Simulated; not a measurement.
# ZrB (P1): convergence with smearing width

Aim: find how far smearing width must go before the results for ZrB settle, at LDA. This setting moves, with any that are tied to it; all else stays.

Everything below comes from runs of the program. Logs are shortened: lines on timing, memory, paths and dates and some standing lists are left out, and cuts for length are marked.

### Step 1. The cell of the first run

The typed cell holds 2 atoms: a = 3.288 Å, b = 3.288 Å, c = 3.288 Å, α = 60.00°, β = 60.00°, γ = 60.00°.

The cell isn't the ideal one: atoms moved at random, drawn with an rms of 0.05 Å.

### Step 2. With smearing width 0.3 eV

input.yaml

```yaml
crystal:
  lattice:
    - [0.0, 2.325, 2.325]
    - [2.325, 0.0, 2.325]
    - [2.325, 2.325, 0.0]
  atoms:
    - { symbol: Zr, position: [-0.001592, 0.009886, 0.00417] }
    - { symbol: B, position: [0.502429, 0.491319, 0.515216] }
kpoints:
  mp_grid: { grid: [6, 6, 6] }
scf:
  occupations: { method: fermi_dirac, width: 0.3 }
hamiltonian:
  xc: lda
  pseudopotentials: { kind: all_electron, lapw: { basis_error: 0.001 } }
output:
  forces: true
  stress: true
  eigenvalues: true
```

Potentials or basis: all-electron LAPW, scalar-relativistic.

On the command line:

```bash
$ dft run input.yaml --threads 1 --pin off --max-ram 3072MiB --backend cpu --events-out ev --progress --plain --runs-dir out
```

Wall time 7.4 s (1 thread of AMD EPYC 9R45 (Zen 5), shared host); peak memory 0.38 GiB.

What came out:

- Free energy: -98491.6587 eV
- Pressure: 26.0 GPa
- Largest force: 0.525 eV/Å
- Band gap on the k mesh: none (metal or under the smearing width)

### Step 3. With smearing width 0.2 eV

input.yaml, as its differences from that of step 2:

```diff
@@ -11,3 +11,3 @@
 scf:
-  occupations: { method: fermi_dirac, width: 0.3 }
+  occupations: { method: fermi_dirac, width: 0.2 }
 hamiltonian:
```

Potentials or basis: all-electron LAPW, scalar-relativistic.

On the command line:

```bash
$ dft run input.yaml --threads 1 --pin off --max-ram 3072MiB --backend cpu --events-out ev --progress --plain --runs-dir out
```

Wall time 7.1 s (1 thread of AMD EPYC 9R45 (Zen 5), shared host); peak memory 0.38 GiB.

What came out:

* Free energy: -98491.5661 eV
* Pressure: 25.8 GPa
* Largest force: 0.527 eV/Å
* Band gap on the k mesh: none (metal or under the smearing width)

### Step 4. With smearing width 0.15 eV

input.yaml, as its differences from that of step 3:

```diff
@@ -11,3 +11,3 @@
 scf:
-  occupations: { method: fermi_dirac, width: 0.2 }
+  occupations: { method: fermi_dirac, width: 0.15 }
 hamiltonian:
```

On the command line:

```bash
$ dft run input.yaml --threads 1 --pin off --max-ram 3072MiB --backend cpu --events-out ev --progress --plain --runs-dir out
```

It took 6.9 s on 1 thread of AMD EPYC 9R45 (Zen 5), shared host; peak memory 0.37 GiB.

Results:

```yaml
Free_energy: -98491.5353 eV
Pressure: 25.7 GPa
Largest_force: 0.535 eV/Å
Band_gap_on_the_k_mesh: none (metal or under the smearing width)
```

### Step 5. With smearing width 0.1 eV

input.yaml, as its differences from that of step 4:

```diff
@@ -11,3 +11,3 @@
 scf:
-  occupations: { method: fermi_dirac, width: 0.15 }
+  occupations: { method: fermi_dirac, width: 0.1 }
 hamiltonian:
```

On the command line:

```bash
$ dft run input.yaml --threads 1 --pin off --max-ram 3072MiB --backend cpu --events-out ev --progress --plain --runs-dir out
```

It took 6.7 s on 1 thread of AMD EPYC 9R45 (Zen 5), shared host; peak memory 0.37 GiB.

Results:

| Quantity | Value |
| --- | --- |
| Free energy | -98491.5139 eV |
| Pressure | 25.6 GPa |
| Largest force | 0.543 eV/Å |
| Band gap on the k mesh | none (metal or under the smearing width) |

### Step 6. With smearing width 0.05 eV

input.yaml, as its differences from that of step 5:

```diff
@@ -11,3 +11,3 @@
 scf:
-  occupations: { method: fermi_dirac, width: 0.1 }
+  occupations: { method: fermi_dirac, width: 0.05 }
 hamiltonian:
```

Potentials or basis: all-electron LAPW, scalar-relativistic.

On the command line:

```bash
$ dft run input.yaml --threads 1 --pin off --max-ram 3072MiB --backend cpu --events-out ev --progress --plain --runs-dir out
```

It took 6.1 s on 1 thread of AMD EPYC 9R45 (Zen 5), shared host; peak memory 0.38 GiB.

Results:

```yaml
Free_energy: -98491.4992 eV
Pressure: 25.6 GPa
Largest_force: 0.542 eV/Å
Band_gap_on_the_k_mesh: none (metal or under the smearing width)
```

### Step 7. With smearing width 0.025 eV

input.yaml, as its differences from that of step 6:

```diff
@@ -11,3 +11,3 @@
 scf:
-  occupations: { method: fermi_dirac, width: 0.05 }
+  occupations: { method: fermi_dirac, width: 0.025 }
 hamiltonian:
```

On the command line:

```bash
$ dft run input.yaml --threads 1 --pin off --max-ram 3072MiB --backend cpu --events-out ev --progress --plain --runs-dir out
```

Wall time 6.8 s (1 thread of AMD EPYC 9R45 (Zen 5), shared host); peak memory 0.38 GiB.

It converged, with:

```yaml
Free_energy: -98491.4934 eV
Pressure: 25.6 GPa
Largest_force: 0.539 eV/Å
Band_gap_on_the_k_mesh: none (metal or under the smearing width)
```

### Step 8. With smearing width 0.01 eV

input.yaml, as its differences from that of step 7:

```diff
@@ -11,3 +11,3 @@
 scf:
-  occupations: { method: fermi_dirac, width: 0.025 }
+  occupations: { method: fermi_dirac, width: 0.01 }
 hamiltonian:
```

Potentials or basis: all-electron LAPW, scalar-relativistic.

On the command line:

```bash
$ dft run input.yaml --threads 1 --pin off --max-ram 3072MiB --backend cpu --events-out ev --progress --plain --runs-dir out
```

Log:

```text
Warning: RAYON_NUM_THREADS=1 ignored (pool sized by the plan → 1); use --threads N
LAPW: plane waves up to 8.125 Å⁻¹, error target 1.0e-3 eV per atom; small_component_spin mean_spin; B in spheres of 0.971 Å, 5 of its electrons in bands, Dirac shells []; Zr in spheres of 1.319 Å, 30 of its electrons in bands, Dirac shells [] (how accurate: hamiltonian.pseudopotentials.lapw.basis_error, Limitations)
Engine: dft, x86_64-unknown-linux-gnu
Pseudopotentials: kind: all_electron
Pseudopotential: Zr, LAPW, valence charge 30, lapw/all_electron/scalar/gaussian/Zr, Koelling and Harmon's equation, gaussian nucleus
Pseudopotential: B, LAPW, valence charge 5, lapw/all_electron/scalar/gaussian/B, Koelling and Harmon's equation, gaussian nucleus
Functional definition: SPW92
  exchange = slater_x
  correlation = pw_c
Crystal: 2 atoms, lattice volume = 25.136 Å³
Basis set: ecut = 251.54276250189187 eV, 259 PW (Γ), exchange–correlation at level 2
Bands: 22, of which v1, the nominal top of the filled ones, is band 18 counted from 1 (17 counted from 0)
Symmetry: 1 space group operations
Space group: P1 (ITA 1), of the structure as read, at distance tolerance 2.9e-5 Å
k-points: 112 of 216 (time reversal used)
Non-local potential: Zr, projectors of the file, none
Non-local potential: B, projectors of the file, none
Initial density: superposition of atomic densities (chi_scale 0.1, normalization cell, long waves kept (reshape's long-wave potential 0.00 eV rms))
Initial wavefunctions: plane waves of lowest kinetic energy (no species holds an atomic orbital)
Functional: x = slater, c = lda
iter 1 solved again at ethr=6.10e-3 eV; its pass at ethr=1.00e-1 eV (dr2=2.13e0 eV) is discarded
SCF iter   1: F=—  HF=-98492.317072 eV  |F-HF|=—  |Δ(HF+E_count)|=         —  Δρ=7.70e-2  dr2=2.13e0  ethr=6.10e-3  ⟨swp⟩=2.0  Hψ=16005  notcnv=0
preconditioner: auto → Kerker (q_TF=auto, 2.883 Å⁻¹)  [metal: Δε(μ)=0.016 eV  Ē_g=18.157 eV  σ=0.010 eV  W_gap=0.38  n_scr=14 (ndim 8)  ℏωp=26.7 eV  f_vac=0.000  D(μ)=2.38/eV (n_scr^D=26)]
SCF iter   2: F=—  HF=-98491.558966 eV  |F-HF|=—  |Δ(HF+E_count)|=   7.58e-1  Δρ=2.95e-2  dr2=3.18e-1  ethr=6.10e-3  ⟨swp⟩=2.8  Hψ=6765  notcnv=0
SCF iter   3: F=—  HF=-98491.499941 eV  |F-HF|=—  |Δ(HF+E_count)|=   5.90e-2  Δρ=1.34e-2  dr2=6.76e-2  ethr=9.10e-4  ⟨swp⟩=2.1  Hψ=7622  notcnv=0
iter 4 solved again at ethr=6.26e-6 eV; its pass at ethr=1.93e-4 eV (dr2=2.19e-3 eV) is discarded
SCF iter   4: F=—  HF=-98491.491732 eV  |F-HF|=—  |Δ(HF+E_count)|=         —  Δρ=2.57e-3  dr2=2.19e-3  ethr=6.26e-6  ⟨swp⟩=2.0  Hψ=12896  notcnv=0
the basis was enlarged: its passes take 81.7 KiB over the memory plan, 1 of 1 planned eigensolver slots
SCF iter   5: F=—  HF=-98491.490610 eV  |F-HF|=—  |Δ(HF+E_count)|=   1.12e-3  Δρ=1.04e-3  dr2=3.38e-4  ethr=6.26e-6  ⟨swp⟩=2.0  Hψ=7540  notcnv=0
SCF iter   6: F=—  HF=-98491.490587 eV  |F-HF|=—  |Δ(HF+E_count)|=   2.23e-5  Δρ=3.83e-4  dr2=3.82e-5  ethr=9.65e-7  ⟨swp⟩=2.0  Hψ=7117  notcnv=0
SCF iter   7: F=—  HF=-98491.490585 eV  |F-HF|=—  |Δ(HF+E_count)|=   2.70e-6  Δρ=1.27e-4  dr2=4.68e-6  ethr=1.09e-7  ⟨swp⟩=2.0  Hψ=7117  notcnv=0
SCF iter   8: F=—  HF=-98491.490584 eV  |F-HF|=—  |Δ(HF+E_count)|=   1.15e-6  Δρ=3.59e-5  dr2=3.35e-7  ethr=1.34e-8  ⟨swp⟩=2.0  Hψ=7117  notcnv=0
SCF iter   9: F=-98491.490583 eV  HF=-98491.490583 eV  |F-HF|=1.46e-8  |Δ(HF+E_count)|=   8.26e-8  Δρ=9.05e-6  dr2=2.12e-8  ethr=9.57e-10  ⟨swp⟩=2.2  Hψ=7135  notcnv=0
SCF 1 converged in 9 iterations: F = -98491.490583 eV  dr2 = 2.12e-8
SCF converged after 9 iterations
Free energy (F): -98491.490583 eV
Harris-Foulkes:  -98491.490583 eV  (|F-HF|=1.46e-8)
Internal energy: -98491.488983 eV  (E = F + TS)
E sigma→0 (E₀):  -98491.489783 eV
Entropy (-TS):   -0.001601 eV (-0.800 meV/atom)
Fermi energy:    15.845054 eV
--- Per-component energies (eV) ---
  E_band       = -4344.092076
  E_kinetic    = 101686.665682
  E_xc         = -3110.647983
  E_electrostatic = -197067.506682  (all electrons and nuclei)
  E_smearing   = -0.001601  (= −TS)
  E_closure    = 0.000000  (closes the sum)
  E_atoms      = -98475.398717  (free atoms, spherical and without spin; not in F)
  Σ components = -98491.490583   (vs F -98491.490583, Δ=0.00e0)
  Basis errors (estimates in eV, not in F): energy 4.1e-4 per atom: plane waves 3.7e-4 (2.1e-4 summed), levels above the bands 8.4e-189, relativity 5.9e-9, radial functions 4.0e-5, core shells 3.4e-12; eigenvalues (radial functions only) 3.5e-6; not estimated: angular momenta, meshes, grids; target (lapw.basis_error) 1.0e-3; muffin-tin radii B 0.971 Å, Zr 1.319 Å
--- Forces (eV/Å), atoms counted from 1 ---
  atom   1  Zr    -0.18662813     0.36237225    -0.35091991
  atom   2  B      0.18662693    -0.36237120     0.35091878
  max |Σ_I F_I| component: 1.21e-6 eV/Å
--- Stress (GPa, compression-positive) ---
       25.463810       0.137819      -0.132305
        0.137819      25.725426       0.250975
       -0.132305       0.250975      25.702705
  P = ⅓ Tr σ = 25.6306 GPa (256.306 kbar)
--- Band table (eV; the first three rows and the last of 112) ---
  k-point 0: bands = ["-379.0543", "-292.6494", "-292.6486", "-292.6483", "-153.2401", "-150.4680", "-150.4678", "-150.4673", "-150.4535", "-150.4525", "-30.6228", "-8.4167", "-8.4156", "-8.4141", "7.8073", "17.8493", "17.8756", "17.8973", "19.4373", "19.5437", "19.9045", "20.0542"]
  k-point 1: bands = ["-379.0543", "-292.6494", "-292.6486", "-292.6483", "-153.2401", "-150.4680", "-150.4678", "-150.4673", "-150.4535", "-150.4525", "-30.5926", "-8.6714", "-8.4398", "-8.4394", "8.5375", "16.2471", "16.8191", "16.8434", "18.8340", "18.8529", "20.5226", "23.2815"]
  k-point 2: bands = ["-379.0543", "-292.6494", "-292.6486", "-292.6483", "-153.2401", "-150.4680", "-150.4678", "-150.4673", "-150.4535", "-150.4525", "-30.5316", "-9.1517", "-8.4874", "-8.4871", "10.2612", "14.1318", "15.1820", "15.1918", "20.4810", "20.4873", "21.5139", "27.0263"]
  k-point 111: bands = ["-379.0543", "-292.6494", "-292.6486", "-292.6483", "-153.2401", "-150.4680", "-150.4678", "-150.4673", "-150.4535", "-150.4525", "-30.5008", "-9.3792", "-8.5118", "-8.5095", "11.8392", "12.5889", "14.6142", "14.6242", "21.7424", "21.7444", "23.3315", "24.3248"]
```

Wall time 6.8 s (1 thread of AMD EPYC 9R45 (Zen 5), shared host); peak memory 0.38 GiB.

What came out:

* Free energy: -98491.4906 eV
* Pressure: 25.6 GPa
* Largest force: 0.538 eV/Å
* Band gap on the k mesh: none (metal or under the smearing width)

### Step 9. Result

```csv
smearing width,"energy less the tightest run, at zero smearing (meV/atom)",pressure (GPa),largest force (eV/Å),SCF cycles,CPU time (s),peak memory (GiB)
0.3 eV,-0.06,26.04,0.525,9,7.4,0.38
0.2 eV,-2.20,25.80,0.527,8,7.1,0.38
0.15 eV,-3.42,25.72,0.535,8,6.9,0.37
0.1 eV,-3.34,25.65,0.543,8,6.7,0.37
0.05 eV,-1.55,25.58,0.542,7,6.1,0.38
0.025 eV,-0.50,25.59,0.539,9,6.8,0.38
0.01 eV,0.00,25.63,0.538,9,6.8,0.38
```

Against the tightest run, the energy stays within 1 meV/atom from 0.025 eV on; the pressure stays within 0.1 GPa from 0.15 eV on; the largest force stays within 0.005 eV/Å from 0.05 eV on. Narrower smearing needs a denser k mesh, so at a fixed mesh the narrowest width isn't the most accurate. The tightest run that finished is the yardstick and may itself not be fully converged.

Caveats: all runs use coarse meshes; the k mesh is thin for a metal, which can move the energy by tens of meV per atom.
